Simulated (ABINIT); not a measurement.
# HfMoC2 (P1) in ABINIT: a series of runs

One crystal, HfMoC2, is run at these levels: PBE; tasks: single point.

Everything below comes from runs of ABINIT 10.8.3 (patched build). Logs are shortened: lines on timing, memory, paths and dates and some standing lists are left out, and cuts for length are marked. The log counts tension as positive stress, the text compression.

### 1 Starting point

The typed cell holds 4 atoms: a = 3.191 Å, b = 3.191 Å, c = 4.485 Å, α = 90.00°, β = 90.00°, γ = 90.00°.

The cell comes from a database or a generator and needn't be the stable form of this composition.

### 2 Single point, PBE

Contents of run.abi:

```
# Pseudopotentials
pp_dirpath "./"
pseudos "Hf.GGA_PBE-dft.xml, Mo.GGA_PBE-dft.xml, C.GGA_PBE-dft.xml"

# Structure
acell 6.0309154178 6.0309154178 8.475731584
rprim
     1.0000000000     0.0000000000     0.0000000000
     0.0000000000     1.0000000000     0.0000000000
     0.0000000000     0.0000000000     1.0000000000
ntypat 3
znucl 72 42 6
natom 4
typat 1 2 3 3
xcart
     0.0582620202     5.6482327867     8.2998204872
     2.9960370154     3.1430185659     4.2965028525
     6.0114947243     0.1275608569     4.2965028525
     2.9960370154     3.1430185659     0.0586370605
chkprim 0
chksymtnons 0
tolsym 1.0e-6

# Plane-wave basis
ecut 326.536635 eV
pawecutdg 24.0
pawxcdev 0
pawovlp 30

# k points
kptopt 1
ngkpt 6 6 4
nshiftk 1
shiftk 0.0 0.0 0.0

# Exchange and correlation
ixc 11

# Bands and occupations
nband 29
occopt 3
tsmear 0.00183747

# SCF cycle
nstep 100
tolvrs 1.0e-9

# Output
iomode 3
prtwf 0
prtden 0
prteig 0
prtebands 0
enunit 2
prtvol 2
```

Potentials or basis: unnamed-code PAW PBE default generated set, frozen core.

Started as:

```
> abinit run.abi > log 2>&1
```

run.abo:

```text
[... set-up lines left out ...]
 ETOT  1  -388.30267283948    -3.883E+02 4.929E+00 3.384E+01
 ETOT  2  -389.55957044026    -1.257E+00 4.162E-02 5.268E+01
 ETOT  3  -389.33147683905     2.281E-01 3.148E-02 2.010E+00
 ETOT  4  -389.32715022334     4.327E-03 1.762E-02 8.549E-01
 ETOT  5  -389.32556531036     1.585E-03 3.508E-03 1.636E-01
 ETOT  6  -389.32508666394     4.786E-04 1.170E-02 9.798E-02
 ETOT  7  -389.32501773738     6.893E-05 1.247E-03 5.970E-02
 ETOT  8  -389.32478909085     2.286E-04 9.886E-04 1.485E-02
 ETOT  9  -389.32471573957     7.335E-05 3.950E-03 4.939E-04
 ETOT 10  -389.32471833068    -2.591E-06 3.241E-03 3.586E-04
 ETOT 11  -389.32471706226     1.268E-06 6.905E-03 1.114E-05
 ETOT 12  -389.32471696056     1.017E-07 2.103E-03 1.652E-06
 ETOT 13  -389.32471702664    -6.608E-08 2.365E-03 1.072E-06
 ETOT 14  -389.32471706123    -3.458E-08 5.020E-04 2.829E-07
 ETOT 15  -389.32471706031     9.159E-10 6.392E-04 2.299E-08
 ETOT 16  -389.32471706661    -6.302E-09 4.095E-04 7.086E-08
 ETOT 17  -389.32471706633     2.840E-10 5.781E-04 2.561E-08
 ETOT 18  -389.32471706636    -3.331E-11 3.077E-04 4.157E-09
 ETOT 19  -389.32471706638    -2.058E-11 4.534E-04 1.119E-09
 ETOT 20  -389.32471706638     1.535E-12 2.166E-04 2.397E-10

 At SCF step   20       nres2   =  2.40E-10 < tolvrs=  1.00E-09 =>converged.

 Cartesian components of stress tensor (hartree/bohr^3)
  sigma(1 1)= -1.69739032E-04  sigma(3 2)= -2.68153216E-05
  sigma(2 2)=  7.69090270E-05  sigma(3 1)=  2.01974154E-06
  sigma(3 3)= -1.30072738E-04  sigma(2 1)=  1.11020916E-04

--- !ResultsGS
iteration_state: {dtset: 1, }
comment   : Summary of ground state results
lattice_vectors:
- [  6.0309154,   0.0000000,   0.0000000, ]
- [  0.0000000,   6.0309154,   0.0000000, ]
- [  0.0000000,   0.0000000,   8.4757316, ]
lattice_lengths: [   6.03092,    6.03092,    8.47573, ]
lattice_angles: [ 90.000,  90.000,  90.000, ] # degrees, (23, 13, 12)
lattice_volume:   3.0827881E+02
convergence: {deltae:  1.535E-12, res2:  2.397E-10, residm:  2.166E-04, diffor: null, }
etotal    :  -3.89324717E+02
entropy   :   0.00000000E+00
fermie    :   4.03705267E-01
cartesian_stress_tensor: # hartree/bohr^3
- [ -1.69739032E-04,   1.11020916E-04,   2.01974154E-06, ]
- [  1.11020916E-04,   7.69090270E-05,  -2.68153216E-05, ]
- [  2.01974154E-06,  -2.68153216E-05,  -1.30072738E-04, ]
pressure_GPa:   2.1860E+00
xred      :
- [  9.6606E-03,   9.3655E-01,   9.7925E-01, Hf]
- [  4.9678E-01,   5.2115E-01,   5.0692E-01, Mo]
- [  9.9678E-01,   2.1151E-02,   5.0692E-01,  C]
- [  4.9678E-01,   5.2115E-01,   6.9182E-03,  C]
cartesian_forces: # hartree/bohr
- [ -1.70483389E-02,   7.56257189E-02,   4.54994618E-02, ]
- [  2.83745592E-03,  -1.32664193E-02,  -1.23962484E-02, ]
- [  1.81407124E-03,  -1.11382337E-02,  -2.62634923E-02, ]
- [  1.23968117E-02,  -5.12210658E-02,  -6.83972113E-03, ]
force_length_stats: {min:   1.83770512E-02, max:   8.98893555E-02, mean:   4.74984109E-02, }
...

 Integrated electronic density in atomic spheres:
 ------------------------------------------------
 Atom  Sphere_radius  Integrated_density
    1        2.63806         24.65951516
    2        2.63806         12.79901025
    3        2.00311          3.91897792
    4        2.00311          4.06701496

================================================================================

 ----iterations are completed or convergence reached----

 Mean square residual over all n,k,spin=   37.676E-08; max=  21.664E-05
   0.0000  0.0000  0.0000    1  9.03023E-13 kpt; spin; max resid(k); each band:
  1.68E-15 1.08E-14 2.43E-15 9.68E-16 1.34E-15 1.37E-14 9.49E-15 7.41E-15
  4.90E-14 9.03E-13 1.70E-14 2.06E-14 2.52E-14 1.76E-14 2.67E-14 2.31E-14
  2.95E-13 2.03E-14 1.10E-14 3.90E-14 2.83E-14 2.50E-14 4.74E-14 5.80E-14
  5.75E-14 1.12E-14 7.09E-14 3.84E-14 5.06E-14
   0.1667  0.0000  0.0000    1  1.36614E-12 kpt; spin; max resid(k); each band:
  1.63E-15 1.03E-14 1.43E-15 2.30E-15 8.62E-16 1.38E-14 6.81E-15 1.03E-14
  1.24E-13 1.37E-12 1.34E-14 2.48E-14 1.99E-14 2.40E-14 2.36E-14 2.08E-14
  1.05E-12 3.39E-14 1.48E-14 4.63E-14 4.58E-14 2.50E-14 4.48E-14 1.51E-14
  2.84E-14 9.92E-14 4.53E-14 4.44E-14 8.32E-14
   0.3333  0.0000  0.0000    1  3.09142E-07 kpt; spin; max resid(k); each band:
  1.48E-15 1.01E-14 1.37E-15 2.21E-15 5.40E-16 7.47E-15 1.48E-14 1.15E-14
[... 414 lines left out ...]
  -0.07439   -0.02269   -0.01436   -0.01413   -0.01336   -0.01270   -0.01264   -0.01240
  -0.00283    0.24053    0.26254    0.28282    0.30707    0.32076    0.36063    0.36636
   0.37159    0.41870    0.44319    0.46433    0.49627
      occupation numbers for kpt#   2
   2.00000    2.00000    2.00000    2.00000    2.00000    2.00000    2.00000    2.00000
[... 728 lines left out ...]
      occupation numbers for kpt#  75
   2.00000    2.00000    2.00000    2.00000    2.00000    2.00000    2.00000    2.00000
   2.00000    2.00000    2.00000    2.00000    2.00000    2.00000    2.00000    2.00000
   2.00000    2.00000    2.00000    2.00000    2.00000    2.00000    2.00000    0.00000
   0.00000    0.00000    0.00000    0.00000    0.00000
 kpt#  76, nband= 29, wtk=  0.00694, kpt=  0.5000  0.5000  0.5000 (reduced coord)
  -1.87211   -1.84930   -0.92608   -0.92513   -0.91734   -0.71515   -0.71373   -0.70616
  -0.02375   -0.01504   -0.01408   -0.01400   -0.01287   -0.01270   -0.01222    0.00592
   0.01423    0.22064    0.24890    0.25210    0.25512    0.25686    0.26048    0.44000
   0.44362    0.45640    0.50835    0.51674    0.54959
      occupation numbers for kpt#  76
   2.00000    2.00000    2.00000    2.00000    2.00000    2.00000    2.00000    2.00000
   2.00000    2.00000    2.00000    2.00000    2.00000    2.00000    2.00000    2.00000
   2.00000    2.00000    2.00000    2.00000    2.00000    2.00000    2.00000    0.00000
   0.00000    0.00000    0.00000    0.00000    0.00000
 Fermi (or HOMO) energy (eV) =  10.98538   Average Vxc (eV)= -12.98626
 Eigenvalues (   eV  ) for nkpt=  76  k points:
 kpt#   1, nband= 29, wtk=  0.00694, kpt=  0.0000  0.0000  0.0000 (reduced coord)
 -50.98204  -50.36056  -25.01897  -24.98598  -24.96271  -19.27359  -19.03142  -19.00261
  -2.47009   -0.78528   -0.39094   -0.38748   -0.37135   -0.35029   -0.34099   -0.32702
  -0.26504    6.90156    7.33434    8.80676    9.51412    9.64611    9.78227   10.21420
  10.47021   10.77853   10.86978   11.82160   13.01964
 kpt#   2, nband= 29, wtk=  0.01389, kpt=  0.1667  0.0000  0.0000 (reduced coord)
 -50.97667  -50.35608  -25.02719  -25.00971  -24.97702  -19.26698  -19.15744  -19.00150
  -2.02417   -0.61741   -0.39075   -0.38457   -0.36348   -0.34556   -0.34408   -0.33742
  -0.07701    6.54513    7.14411    7.69601    8.35588    8.72828    9.81334    9.96910
  10.11153   11.39333   12.05987   12.63505   13.50423
 kpt#   3, nband= 29, wtk=  0.01389, kpt=  0.3333  0.0000  0.0000 (reduced coord)
 -50.96591  -50.34713  -25.15155  -24.99207  -24.96078  -19.42598  -19.25317  -18.97196
  -0.96199   -0.50839   -0.37776   -0.37588   -0.35376   -0.34713   -0.33730   -0.31614
   0.57807    5.26403    6.11530    6.81870    6.95011    7.69873    8.61244   10.38131
  10.99222   12.01925   13.33594   13.93235   15.59351
 kpt#   4, nband= 29, wtk=  0.00694, kpt=  0.5000  0.0000  0.0000 (reduced coord)
 -50.96052  -50.34266  -25.21303  -24.98309  -24.95260  -19.55514  -19.24654  -18.95676
[... 348 lines left out ...]
 kpt#  74, nband= 29, wtk=  0.01389, kpt=  0.1667  0.5000  0.5000 (reduced coord)
 -50.95610  -50.33807  -25.23608  -24.99224  -24.98303  -19.48097  -19.23767  -19.07889
  -0.52885   -0.48140   -0.38290   -0.36086   -0.34976   -0.34547   -0.32341    0.78428
   1.38230    4.12819    4.22265    6.01540    6.15996    6.86751    7.34334   11.81874
  12.18876   12.34747   14.19296   15.52025   16.94656
 kpt#  75, nband= 29, wtk=  0.01389, kpt=  0.3333  0.5000  0.5000 (reduced coord)
 -50.94708  -50.32733  -25.21189  -25.11350  -24.96945  -19.44845  -19.32916  -19.22283
  -0.57472   -0.45436   -0.38336   -0.37695   -0.35646   -0.33947   -0.33775    0.32558
   0.72645    5.38921    5.49299    6.34298    6.79606    7.03133    7.71547   11.76912
  11.83279   12.40005   13.74168   14.25086   15.86767
 kpt#  76, nband= 29, wtk=  0.00694, kpt=  0.5000  0.5000  0.5000 (reduced coord)
 -50.94257  -50.32196  -25.19982  -25.17396  -24.96204  -19.46025  -19.42167  -19.21567
  -0.64616   -0.40935   -0.38323   -0.38097   -0.35035   -0.34546   -0.33250    0.16121
   0.38727    6.00403    6.77297    6.86007    6.94217    6.98961    7.08802   11.97289
  12.07163   12.41934   13.83303   14.06110   14.95516
 Total charge density [el/Bohr^3]
)     Maximum=    5.2301E+00  at reduced coord.    0.0000    0.9333    0.9750
)Next maximum=    5.1251E+00  at reduced coord.    0.0333    0.9333    0.9750
)     Minimum=    1.7372E-02  at reduced coord.    0.5000    0.0333    0.2250
)Next minimum=    1.7412E-02  at reduced coord.    0.5333    0.0333    0.2250
   Integrated=    4.8000E+01

--- !EnergyTerms
iteration_state     : {dtset: 1, }
comment             : Components of total free energy in Hartree
kinetic             :  3.84498704080040E+01
hartree             :  1.03692953434346E+02
xc                  : -2.14065056711924E+01
Ewald energy        : -2.53128410764286E+02
psp_core            :  1.67050686827063E+01
local_psp           : -2.44584732602058E+02
PAW spherical_terms : -2.90523420478000E+01
internal            : -3.89324098560279E+02
'-kT*entropy'       : -6.18115230372457E-04
total_energy        : -3.89324716675509E+02
total_energy_eV     : -1.05940652405644E+04
...

--- !EnergyTermsDC
iteration_state     : {dtset: 1, }
comment             : '"Double-counting" decomposition of free energy'
band_energy         : -1.36569568270348E+01
Ewald energy        : -2.53128410764286E+02
psp_core            :  1.67050686827063E+01
xc_dc               : -1.02379672599370E+02
PAW spherical_terms : -3.68641274431668E+01
internal            : -3.89324098951151E+02
'-kT*entropy'       : -6.18115230372457E-04
total_energy_dc     : -3.89324717066381E+02
total_energy_dc_eV  : -1.05940652512006E+04
...

--- !EnergyTermsWithPAWCore
iteration_state     : {dtset: 1, }
comment             : 'Components of total free energy, including PAW core contributions'
Total energy        : -1.78924281340658E+04
Total energy DC     : -1.78924281344567E+04
Total energy (eV)   : -4.86877772834521E+05
Total energy DC (eV): -4.86877772845157E+05
...

 Cartesian components of stress tensor (hartree/bohr^3)
  sigma(1 1)= -1.69739032E-04  sigma(3 2)= -2.68153216E-05
  sigma(2 2)=  7.69090270E-05  sigma(3 1)=  2.01974154E-06
  sigma(3 3)= -1.30072738E-04  sigma(2 1)=  1.11020916E-04

-Cartesian components of stress tensor (GPa)         [Pressure=  2.1860E+00 GPa]
- sigma(1 1)= -4.99389473E+00  sigma(3 2)= -7.88933999E-01
- sigma(2 2)=  2.26274170E+00  sigma(3 1)=  5.94228477E-02
- sigma(3 3)= -3.82687206E+00  sigma(2 1)=  3.26634813E+00

== END DATASET(S) ==============================================================
================================================================================

 -outvars: echo values of variables after computation  --------
            acell      6.0309154178E+00  6.0309154178E+00  8.4757315840E+00 Bohr
           etotal     -3.8932471707E+02
            fcart     -1.7048338897E-02  7.5625718865E-02  4.5499461831E-02
                       2.8374559169E-03 -1.3266419297E-02 -1.2396248403E-02
                       1.8140712358E-03 -1.1138233730E-02 -2.6263492293E-02
                       1.2396811744E-02 -5.1221065838E-02 -6.8397211342E-03
           strten     -1.6973903188E-04  7.6909027037E-05 -1.3007273752E-04
                      -2.6815321592E-05  2.0197415413E-06  1.1102091636E-04
           xangst      3.0830933330E-02  2.9889160706E+00  4.3920758534E+00
                       1.5854345105E+00  1.6632137974E+00  2.2736113946E+00
                       3.1811460094E+00  6.7502298429E-02  2.2736113946E+00
                       1.5854345105E+00  1.6632137974E+00  3.1029396110E-02
             xred      9.6605599919E-03  9.3654651001E-01  9.7924532000E-01
                       4.9677981000E-01  5.2115116001E-01  5.0691823000E-01
                       9.9677981000E-01  2.1151159992E-02  5.0691823000E-01
                       4.9677981000E-01  5.2115116001E-01  6.9182299981E-03
 Calculation completed.
```

It took 76 s on 1 thread of AMD EPYC 9R45 (Zen 5), shared host; peak memory 0.29 GiB.

Results:

| Quantity | Value |
| --- | --- |
| Free energy | -10594.0653 eV |
| Largest force | 4.622 eV/Å |
| Band gap on the k mesh | none (metal or under the smearing width) |

Forces on the atoms (eV/Å):
```
Hf  -0.877  3.889  2.340
Mo   0.146 -0.682 -0.637
C    0.093 -0.573 -1.351
C    0.637 -2.634 -0.352
```

Caveat: the cutoff is too short for stress, so the log's stress isn't used; the atomic spheres overlap; forces of over 1 eV/Å show positions far from the minimum, so gaps and moduli don't describe the material at rest. The run has no spin-orbit coupling, so splittings on Hf are missing.

### 3 Single point, PBE

Contents of run.abi:

```
# Pseudopotentials
pp_dirpath "./"
pseudos "Hf_ONCV_PBE-1.2.upf, Mo_ONCV_PBE-1.2.upf, C_ONCV_PBE-1.2.upf"

# Structure
acell 3*1.0 Angstrom
rprim
     3.1914230000     0.0000000000     0.0000000000
     0.0000000000     3.1914230000     0.0000000000
     0.0000000000     0.0000000000     4.4851640000
ntypat 3
znucl 72 42 6
natom 4
typat 1 2 3 3
xcart
     0.0582620202     5.6482327867     8.2998204872
     2.9960370154     3.1430185659     4.2965028525
     6.0114947243     0.1275608569     4.2965028525
     2.9960370154     3.1430185659     0.0586370605
chkprim 0
chksymtnons 0
tolsym 1.0e-6

# Plane-wave basis
ecut 816.341587 eV

# k points
kptopt 1
ngkpt 6 6 4
nshiftk 1
shiftk 0.0 0.0 0.0

# Exchange and correlation
ixc 11

# Bands and occupations
nband 29
occopt 3
tsmear 0.00183747

# SCF cycle
nstep 100
tolvrs 1.0e-10

# Output
iomode 3
prtwf 0
prtden 0
prteig 0
prtebands 0
```

Potentials or basis: SG15 NC PBE v1.2.

Started as:

```
> abinit run.abi > log 2>&1
```

Run time: 5.6 min. Hardware: 1 thread of Arm Neoverse V1, shared host; peak memory 0.13 GiB.

It converged, with:

```yaml
Free_energy: -8264.7522 eV
Largest_force: 4.707 eV/Å
Band_gap_on_the_k_mesh: none (metal or under the smearing width)
Valence_electrons_inside_the_program's_atomic_spheres: Hf 22.28; Mo 10.44; C 3.92, 4.07
```

Forces in eV/Å, atoms in the order of the input:
```
Hf  -0.887  3.962  2.382
Mo   0.147 -0.688 -0.639
C    0.095 -0.568 -1.394
C    0.646 -2.705 -0.349
```

Levels at points of the mesh, in eV from the Fermi level:
| k point | band 22 | band 23 | band 24 | band 25 | band 26 | band 27 |
| --- | --- | --- | --- | --- | --- | --- |
| (0.00, 0.00, 0.00) | -1.34 | -1.20 | -0.76 | -0.50 | -0.21 | -0.11 |
| (0.50, 0.00, 0.00) | -3.75 | -3.05 | -0.35 | 0.99 | 1.25 | 3.03 |
| (0.00, 0.50, 0.00) | -3.56 | -3.32 | -0.51 | 0.94 | 2.06 | 2.83 |
| (0.50, 0.50, 0.00) | -1.28 | -1.04 | -1.02 | -0.90 | 1.18 | 1.42 |
| (0.00, 0.00, 0.50) | -2.26 | -1.75 | -1.54 | -0.27 | -0.15 | 1.56 |
| (0.50, 0.00, 0.50) | -3.93 | -3.82 | 1.01 | 1.08 | 1.76 | 3.72 |
| (0.00, 0.50, 0.50) | -4.24 | -3.97 | 1.07 | 1.08 | 1.81 | 4.44 |
| (0.50, 0.50, 0.50) | -4.00 | -3.90 | 0.98 | 1.08 | 1.43 | 2.84 |

Caveat: the cutoff is too short for stress, so the log's stress isn't used; forces of over 1 eV/Å show positions far from the minimum, so gaps and moduli don't describe the material at rest.
